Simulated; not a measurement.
SnSeS:

```xyz
3
Lattice="3.7602 0.0000 0.0000 -1.8801 3.2564 0.0000 0.0000 0.0000 6.3640" Properties=species:S:1:pos:R:3 pbc="T T T"
Sn    0.0000    2.1710    0.0487
Se    0.0000    0.0000    4.8221
S     1.8801    1.0855    1.4933
```

The cell comes from a database or a generator and needn't be the stable form of this composition.

Base run:

* Program: an electronic-structure code
* Functional: LDA
* Potentials or basis: built-in PAW
* Cutoff: 420 eV (not typed: the program's choice for these potentials)
* k mesh: 8 × 8 × 4
* Occupations: fermi-dirac, width 0.05 eV
* Spin: no spin polarisation

Its results: band gap on the k mesh 0.85 eV, indirect (least direct gap 1.18 eV); pressure -2.3 GPa; largest force 0.083 eV/Å.

Q: The run is repeated on the same cell with these changes: functional from LDA to r2SCAN; cutoff from 420 eV (not typed: the program's choice for these potentials) to 500 eV (not typed: the program's choice for these potentials). What comes out?

A: Band gap on the k mesh 1.29 eV, indirect (least direct gap 1.75 eV); pressure -0.1 GPa; largest force 0.017 eV/Å.

r2SCAN gives the wider gap, since meta-GGAs in the generalised Kohn-Sham scheme recover part of the derivative discontinuity.

Caveats: spin-orbit coupling is left out, which moves the levels of the heavy elements; the PAW data sets come from PBE, with cores solved anew for the run's functional, which leaves a small shift of forces and pressure.

Wall times with 3 atoms in the input: LDA band structure, 15 s; r2SCAN band structure, 18 s. They ran on one thread of Intel Xeon at 2.3 GHz. Launch command: `dft run input.yaml --threads 1 --pin off --max-ram 3584MiB --backend cpu --events-out ev --progress --plain --runs-dir out`. The times give a sense of scale, and aren't a controlled comparison. The hosts were shared, and the program was a development build.
